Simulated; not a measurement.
The system is TiPd.

```
CELL_PARAMETERS angstrom
3.18000 0.00000 0.00000
0.00000 3.18000 0.00000
0.00000 0.00000 3.18000
ATOMIC_POSITIONS crystal
Pd 0.00000 0.00000 0.00000
Ti 0.50000 0.50000 0.50000
```

| Property | Result |
| --- | --- |
| Program | unnamed code |
| Task | relaxation of cell and atoms |
| Functional | HSEsol |
| Potentials or basis | built-in PAW |
| Cutoff | 420 eV (not typed: the program's choice for these potentials) |
| k mesh | 4 × 4 × 4 |
| Occupations | fermi-dirac, width 0.05 eV |
| Spin | no spin polarisation |

At the start: volume 16.08 Å³/atom.

Problem. Where does the relaxation end?

Solution. It ends after 4 steps and the volume is 15.22 Å³/atom (-5.3 %); space group Pm-3m (No. 221, to 0.05 Å).

The path:
| step | energy change (eV) | largest force (eV/Å) | volume (Å³) |
| --- | --- | --- | --- |
| 1 | 0.0000 | 0.0000 | 32.16 |
| 2 | -0.0500 | 0.0000 | 30.64 |
| 3 | -0.0508 | 0.0000 | 30.45 |
| 4 | -0.0492 | 0.0000 | 30.45 |

Final structure:
```
Pd Ti
1.0
     3.12264    0.00000    0.00000
     0.00000    3.12264    0.00000
     0.00000    0.00000    3.12264
Pd Ti
1 1
Direct
  0.00000 0.00000 0.00000
  0.50000 0.50000 0.50000
```

Caveat: the k mesh is coarse (spacing up to 0.49 Å⁻¹), so the values aren't converged, least of all with exact exchange; the plane-wave basis is chosen anew once the cell has moved, so the energies of steps on either side of that aren't comparable; the PAW data sets come from PBE, with cores solved anew for the run's functional, which leaves a small shift of forces and pressure.

Cost: the HSEsol cell relaxation behind this (2 atoms in its input) took 15 s of wall time on 2 threads of AMD EPYC 9R45 (Zen 5), with a peak memory of 0.73 GiB. Command: `dft run input.yaml --threads 2 --pin off --max-ram 5632MiB --backend cpu --events-out ev --progress --plain --runs-dir out`. The host was shared, and the program was a development build.
